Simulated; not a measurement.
# ZrGeSe (P4/nmm): relaxation of cell and atoms with PBEsol

Aim: the relaxation of cell and atoms of ZrGeSe with PBEsol.

All numbers are computed with an electronic-structure code; they aren't measurements. Logs are shortened: lines on timing, memory, paths and dates and some standing lists are left out, and cuts for length are marked.

## (1) The structure

It takes space group P4/nmm (No. 129, tetragonal). The conventional cell has a = 3.690 Å, b = 3.690 Å, c = 8.240 Å, α = 90.00°, β = 90.00°, γ = 90.00°. Zr (site symmetry 4mm) has 5 Se at 2.77 to 2.88 Å and 4 Ge at 2.88 Å as nearest neighbours. Se (site symmetry 4mm) has 5 Zr at 2.77 to 2.88 Å as nearest neighbours. Around Ge (site symmetry -4m2) lie 4 Ge at 2.61 Å and 4 Zr at 2.88 Å.

## (2) Relaxation of cell and atoms, PBEsol

Contents of input.yaml:

```yaml
crystal:
  lattice:
    - [3.69, 0.0, 0.0]
    - [0.0, 3.69, 0.0]
    - [0.0, 0.0, 8.24]
  atoms:
    - { symbol: Zr, position: [0.5, 0.0, 0.732] }
    - { symbol: Zr, position: [0.0, 0.5, 0.268] }
    - { symbol: Se, position: [0.5, 0.0, 0.382] }
    - { symbol: Se, position: [0.0, 0.5, 0.618] }
    - { symbol: Ge, position: [0.5, 0.5, 0.0] }
    - { symbol: Ge, position: [0.0, 0.0, 0.0] }
hamiltonian:
  xc: pbesol
  pseudopotentials: { kind: paw }
kpoints:
  mp_grid: { grid: [7, 7, 4] }
scf:
  occupations: { method: fermi_dirac, width: 0.05 }
output:
  forces: true
  stress: true
  eigenvalues: true
relax:
  f_tol: 0.01
  max_steps: 40
  cell: { stress_tol: 0.05 }
```

Potentials or basis: built-in PAW.

Launch:

```sh
$ dft run input.yaml --threads 2 --pin off --max-ram 5632MiB --backend cpu --events-out ev --progress --plain --runs-dir out
```

Output:

```text
Warning: RAYON_NUM_THREADS=2 ignored (pool sized by the plan → 2); use --threads N
Engine: dft, aarch64-unknown-linux-gnu
Pseudopotentials: kind: paw
Pseudopotential: Zr, paw, valence charge 12, recommended cutoff 420 eV (normal), Zr.paw
Pseudopotential: Se, paw, valence charge 16, recommended cutoff 420 eV (normal), Se.paw
Pseudopotential: Ge, paw, valence charge 14, recommended cutoff 420 eV (normal), Ge.paw
Functional definition: PBEsol
  exchange = pbesol_x
  correlation = pbesol_c
Crystal: 6 atoms, lattice volume = 112.197 Å³
Basis set: ecut = 420 eV, 2211 PW (Γ), exchange–correlation on 50×50×120 points (8 copies of the dense FFT grid, shifted against one another)
Bands: 51, of which v1, the nominal top of the filled ones, is band 42 counted from 1 (41 counted from 0)
Symmetry: 16 space group operations
Space group: P4/nmm (ITA 129), of the structure as read, at distance tolerance 4.8e-5 Å
k-points: 30 of 196
Non-local potential: Zr, projectors of the file, l = 0: 3, l = 1: 2, l = 2: 2, l = 3: 2
Non-local potential: Se, projectors of the file, l = 0: 2, l = 1: 2, l = 2: 3, l = 3: 1
Non-local potential: Ge, projectors of the file, l = 0: 2, l = 1: 2, l = 2: 3, l = 3: 1
PAW form: soft (Blöchl's): semilocal exchange-correlation on the pseudo side does not see the compensation charge
PAW frozen core: Zr, regenerated for the run's functional, and the local potential with it (the file was generated under x = pbe(κ = 0.804, μ = 0.2195149727645171), c = pbe(β = 0.06672455060314922))
PAW frozen core: Se, regenerated for the run's functional, and the local potential with it (the file was generated under x = pbe(κ = 0.804, μ = 0.2195149727645171), c = pbe(β = 0.06672455060314922))
PAW frozen core: Ge, regenerated for the run's functional, and the local potential with it (the file was generated under x = pbe(κ = 0.804, μ = 0.2195149727645171), c = pbe(β = 0.06672455060314922))
PAW one-centre angular grid: Zr, 590 points (default); XC on 64 Gauss nodes
PAW one-centre angular grid: Se, 590 points (default); XC on 64 Gauss nodes
PAW one-centre angular grid: Ge, 590 points (default); XC on 64 Gauss nodes
Initial density: superposition of atomic densities (neutral atoms: chi_scale 0, normalization atom), corrected by the library's trained network
Initial wavefunctions: pseudopotential atomic-orbital guess
Functional: x = pbesol(κ = 0.804, μ = 0.12345679012345678), c = pbesol(β = 0.046)
SCF iter   1: F=—  HF=-27619.510786 eV  |F-HF|=—  |Δ(HF+E_count)|=         —  Δρ=4.93e-3  dr2=4.24e-2  ethr=1.77e-3  ⟨swp⟩=6.4  Hψ=5807  notcnv=0  defer=2
preconditioner: auto → Kerker (q_TF=auto, 2.600 Å⁻¹)  [metal: Δε(μ)=0.074 eV  Ē_g=8.012 eV  σ=0.050 eV  W_gap=0.32  n_scr=38 (ndim 8)  ℏωp=18.6 eV  f_vac=0.000  D(μ)=1.05/eV (n_scr^D=2)]
SCF iter   2: F=—  HF=-27619.505874 eV  |F-HF|=—  |Δ(HF+E_count)|=   4.91e-3  Δρ=2.56e-3  dr2=1.09e-2  ethr=5.04e-5  ⟨swp⟩=2.2  Hψ=2573  notcnv=0  defer=6
SCF iter   3: F=—  HF=-27619.505862 eV  |F-HF|=—  |Δ(HF+E_count)|=   1.14e-5  Δρ=9.56e-4  dr2=2.64e-3  ethr=1.30e-5  ⟨swp⟩=2.0  Hψ=1562  notcnv=0  defer=7
SCF iter   4: F=—  HF=-27619.505698 eV  |F-HF|=—  |Δ(HF+E_count)|=   1.64e-4  Δρ=2.67e-4  dr2=4.97e-4  ethr=3.15e-6  ⟨swp⟩=2.8  Hψ=2174  notcnv=0  defer=7
SCF iter   5: F=—  HF=-27619.505619 eV  |F-HF|=—  |Δ(HF+E_count)|=   7.86e-5  Δρ=1.51e-4  dr2=1.21e-4  ethr=5.91e-7  ⟨swp⟩=2.5  Hψ=2223  notcnv=0  defer=7
SCF iter   6: F=—  HF=-27619.505601 eV  |F-HF|=—  |Δ(HF+E_count)|=   1.89e-5  Δρ=7.47e-5  dr2=1.08e-5  ethr=1.44e-7  ⟨swp⟩=2.0  Hψ=1754  notcnv=0  defer=7
SCF iter   7: F=—  HF=-27619.505601 eV  |F-HF|=—  |Δ(HF+E_count)|=   8.98e-7  Δρ=1.86e-5  dr2=3.65e-7  ethr=1.28e-8  ⟨swp⟩=2.0  Hψ=2692  notcnv=0  defer=7
SCF iter   8: F=-27619.505601 eV  HF=-27619.505601 eV  |F-HF|=3.56e-8  |Δ(HF+E_count)|=   6.93e-9  Δρ=4.11e-6  dr2=2.14e-8  ethr=1.19e-10  ⟨swp⟩=7.8  Hψ=6484  notcnv=0
SCF 1 converged in 8 iterations: F = -27619.505601 eV  dr2 = 2.14e-8
relax step   1: F+E_penalty+E_count = -27619.50560145 eV  Δ(F+E_penalty+E_count) = +0.000e0 eV  max|allowed force component| = 4.365e-1 eV/Å  Δτ_max = 0.0000 Å  P = -0.403 GPa  Ω = 112.197 Å³  (8 SCF iters, dr2 threshold 1.00e-7 eV, accepted)
Crystal: 6 atoms, lattice volume = 111.066 Å³
Basis set: ecut = 420 eV, 2171 PW (Γ), exchange–correlation on 50×50×120 points (8 copies of the dense FFT grid, shifted against one another)
Initial density: handed on by an earlier stage of this run
[... 72 lines left out ...]
SCF iter   2: F=—  HF=-27619.520382 eV  |F-HF|=—  |Δ(HF+E_count)|=   1.87e-6  Δρ=1.66e-6  dr2=4.32e-9  ethr=7.76e-12  ⟨swp⟩=2.5  Hψ=2857  notcnv=0
SCF iter   3: F=—  HF=-27619.520382 eV  |F-HF|=—  |Δ(HF+E_count)|=  3.20e-10  Δρ=6.99e-7  dr2=2.01e-9  ethr=5.15e-12  ⟨swp⟩=1.0  Hψ=1530  notcnv=0
SCF iter   4: F=—  HF=-27619.520382 eV  |F-HF|=—  |Δ(HF+E_count)|=  2.15e-10  Δρ=2.68e-7  dr2=3.74e-10  ethr=2.40e-12  ⟨swp⟩=2.0  Hψ=1708  notcnv=0
SCF iter   5: F=-27619.520382 eV  HF=-27619.520382 eV  |F-HF|=1.46e-11  |Δ(HF+E_count)|=  4.00e-11  Δρ=7.56e-8  dr2=1.09e-11  ethr=1.00e-12  ⟨swp⟩=3.0  Hψ=5609  notcnv=0
SCF 7 converged in 5 iterations: F = -27619.520382 eV  dr2 = 1.09e-11
relax step   7: F+E_penalty+E_count = -27619.52038191 eV  Δ(F+E_penalty+E_count) = +4.591e-5 eV  max|allowed force component| = 2.589e-4 eV/Å  Δτ_max = 0.0000 Å  P = +0.002 GPa  Ω = 111.968 Å³  stress off target by 3.02e-3 GPa  SCF on the basis re-selected at this cell (its energy is not comparable with the rows above)  (5 SCF iters)
basis re-selected at this cell: Δ(F+E_penalty+E_count) = +4.591e-5 eV, ΔP = -0.000 GPa vs the last step (what re-selecting the basis moved, of the pressure what is left beyond the Pulay correction that the steps carried, after the strain that the cell walked since its last selection, with what the two solves' SCF thresholds leave and, on support functions, any second-order correction that the steps lacked; it is no measure of the basis error at this ecutwfc). This SCF's stress stands 3.02e-3 GPa from its target on what of the cell is left free (relax.cell.stress_tol is 5.00e-2 GPa) and its largest allowed force component is 2.59e-4 eV/Å (relax.f_tol is 1.00e-2 eV/Å): within both
SCF converged after 5 iterations
Free energy (F): -27619.520382 eV
Harris-Foulkes:  -27619.520382 eV  (|F-HF|=1.46e-11)
Internal energy: -27619.510818 eV  (E = F + TS)
E sigma→0 (E₀):  -27619.515600 eV
Entropy (-TS):   -0.009564 eV (-1.594 meV/atom)
Fermi energy:    14.312125 eV
--- Per-component energies (eV) ---
  E_band       = -951.467149
  E_kinetic    = 1134.626428
  E_local      = -9569.308696  (includes V_loc(G=0)·N_el)
  E_nonlocal   = -183.182593
  E_hartree    = 4367.389151
  E_xc         = -684.012664
  E_vxc        = -715.045626  (∫ρ·V_xc dr)
  E_paw        = -13493.714497  (= ΣΔE_a)
  E_vpaw       = -353.334340  (= ΣTr[D̂ρ^β])
  E_aug_tail   = -0.000613  (compensation charges beyond the density's cutoff)
  E_ewald      = -9195.491548
  E_core_change = 4.184214  (= ΣΔE_core)
  E_smearing   = -0.009564  (= −TS)
  E_closure    = 0.000000  (closes the sum)
  Σ components = -27619.520382   (vs F -27619.520382, Δ=0.00e0)
--- Forces (eV/Å), atoms counted from 1 ---
  atom   1  Zr    -0.00000000     0.00000000    -0.00009633
  atom   2  Zr     0.00000000    -0.00000000     0.00009633
  atom   3  Se     0.00000000     0.00000000    -0.00025890
  atom   4  Se    -0.00000000    -0.00000000     0.00025890
  atom   5  Ge     0.00000000    -0.00000000    -0.00000000
  atom   6  Ge    -0.00000000     0.00000000     0.00000000
  max |Σ_I F_I| component: 3.47e-18 eV/Å
--- Stress (GPa, compression-positive) ---
        0.001563      -0.000000      -0.000000
       -0.000000       0.001563      -0.000000
       -0.000000      -0.000000       0.003021
  P = ⅓ Tr σ = 0.0020 GPa (0.020 kbar)
--- Band table (eV; the first three rows and the last of 30) ---
  k-point 0: bands = ["-35.2605", "-35.2604", "-34.1523", "-34.1499", "-34.1443", "-34.1430", "-34.1325", "-34.1325", "-34.1298", "-34.1298", "-34.1273", "-34.1267", "-13.3782", "-13.3366", "-13.3034", "-13.3034", "-13.3028", "-13.3028", "-10.5144", "-10.3976", "-10.2769", "-10.2492", "-10.2492", "-10.1773", "-10.1525", "-10.1525", "-10.1060", "-10.0714", "-0.8689", "0.6828", "2.0739", "8.6663", "9.1490", "10.2377", "10.4676", "10.4676", "11.5990", "11.5990", "11.9982", "12.5309", "12.5309", "13.4364", "13.9515", "14.4687", "15.3589", "15.5051", "15.5418", "15.5418", "17.0783", "18.1301", "18.1301"]
  k-point 1: bands = ["-35.2606", "-35.2603", "-34.1523", "-34.1499", "-34.1443", "-34.1430", "-34.1325", "-34.1325", "-34.1298", "-34.1298", "-34.1273", "-34.1267", "-13.3737", "-13.3412", "-13.3053", "-13.3053", "-13.3009", "-13.3009", "-10.5144", "-10.3976", "-10.2769", "-10.2492", "-10.2492", "-10.1773", "-10.1525", "-10.1525", "-10.1060", "-10.0714", "-0.8348", "0.5987", "2.1270", "8.2159", "9.9729", "10.2617", "10.4922", "10.4922", "11.5274", "11.5274", "11.8816", "12.5671", "12.5671", "12.6973", "14.1615", "14.6910", "15.3726", "15.4903", "15.6701", "15.6701", "16.9087", "17.8995", "17.8995"]
  k-point 2: bands = ["-35.2607", "-35.2602", "-34.1523", "-34.1499", "-34.1443", "-34.1430", "-34.1325", "-34.1325", "-34.1298", "-34.1298", "-34.1273", "-34.1267", "-13.3673", "-13.3476", "-13.3062", "-13.3062", "-13.3000", "-13.3000", "-10.5144", "-10.3977", "-10.2769", "-10.2492", "-10.2492", "-10.1773", "-10.1525", "-10.1525", "-10.1060", "-10.0714", "-0.7977", "0.5159", "2.1761", "7.9997", "10.2875", "10.5192", "10.5192", "11.1631", "11.4228", "11.4579", "11.4579", "11.7759", "12.5989", "12.5989", "14.3749", "15.0084", "15.3910", "15.4707", "15.8216", "15.8216", "16.5483", "17.6557", "17.6557"]
  k-point 29: bands = ["-35.2459", "-35.2459", "-34.1483", "-34.1483", "-34.1423", "-34.1422", "-34.1331", "-34.1328", "-34.1297", "-34.1297", "-34.1271", "-34.1271", "-13.4364", "-13.4359", "-13.4341", "-13.4339", "-13.3203", "-13.3196", "-10.3875", "-10.3690", "-10.2747", "-10.2636", "-10.2577", "-10.2529", "-10.1494", "-10.1445", "-10.1145", "-10.1028", "0.5788", "0.6711", "5.4512", "6.1980", "7.7776", "8.1230", "8.6150", "8.9070", "10.4346", "10.6608", "10.8203", "10.9673", "11.8254", "12.0370", "15.5515", "15.6272", "16.6649", "16.7157", "16.8860", "17.3594", "17.6036", "18.2967", "18.8085"]
--- Relaxed structure (6 steps of the walk, 4 accepted, 1 SCFs on fresh bases) ---
  F+E_penalty+E_count = -27619.52038191 eV   max|allowed force component| = 2.589e-4 eV/Å   (the final SCF, on the basis selected at the relaxed cell)
  cell:  # Å, volume = 111.9678 Å³
    - [3.685579036579237, -3.0767411679486267e-87, -2.946933804730946e-34]
    - [-4.6045821487107203e-35, 3.685579036579237, -9.209164297421441e-35]
    - [-6.169393327924558e-34, -2.056463788909287e-34, 8.242933641120532]
  atoms:
    - { symbol: Zr, position: [0.5, 1.0873588213568412e-35, 0.7359433105136693] }
    - { symbol: Zr, position: [-2.9630523924055057e-34, 0.5, 0.2640566894863307] }
    - { symbol: Se, position: [0.5, 6.306681163869675e-35, 0.38046904172666796] }
    - { symbol: Se, position: [6.05658810523932e-34, 0.5, 0.6195309582733323] }
    - { symbol: Ge, position: [0.5, 0.5, -8.771862236937357e-21] }
    - { symbol: Ge, position: [-3.093535831439109e-34, -6.741624692412413e-35, -8.771862236938526e-21] }
```

Wall time 48 s (2 threads of Arm Neoverse V2, shared host); peak memory 0.51 GiB.

Results:

```
Free energy                            : -27619.5204 eV
Relaxed volume                         : 18.66 Å³/atom
Relaxed cell                           : a = 3.686 Å, b = 3.686 Å, c = 8.243 Å, α = 90.00°, β = 90.00°, γ = 90.00°
Space group after relaxing (to 0.05 Å) : P4/nmm (No. 129)
Energy gained by relaxing              : 2.5 meV/atom
Ionic steps                            : 5
Pressure after relaxing                : 0.0 GPa
Band gap on the k mesh                 : none (metal or under the smearing width)
```

Step by step:
| step | energy change (eV) | largest force (eV/Å) | volume (Å³) |
| --- | --- | --- | --- |
| 1 | 0.0000 | 0.4365 | 112.20 |
| 2 | -0.0145 | 0.0320 | 112.12 |
| 3 | -0.0148 | 0.0042 | 112.00 |
| 4 | -0.0148 | 0.0003 | 111.97 |
| 5 | -0.0148 | 0.0003 | 111.97 |

Final structure:
```
Zr Se Ge
1.0
     3.68558    0.00000    0.00000
     0.00000    3.68558    0.00000
     0.00000    0.00000    8.24293
Zr Se Ge
2 2 2
Cartesian
  1.8428 0.0000 6.0663
  0.0000 1.8428 2.1766
  1.8428 0.0000 3.1362
  0.0000 1.8428 5.1068
  1.8428 1.8428 0.0000
  0.0000 0.0000 0.0000
```

Caveat: the plane-wave basis is chosen anew once the cell has moved, so the energies of steps on either side of that aren't comparable; the PAW data sets come from PBE, with cores solved anew for the run's functional, which leaves a small shift of forces and pressure.

## (3) For comparison

An earlier run on the cell as given: functional PBEsol; potentials or basis built-in PAW; cutoff 420 eV (not typed: the program's choice for these potentials); k mesh 7 × 7 × 4; occupations fermi-dirac, width 0.05 eV; no spin polarisation.

- Pressure: -0.4 GPa
- Largest force: 0.437 eV/Å
- Band gap on the k mesh: none (metal or under the smearing width)
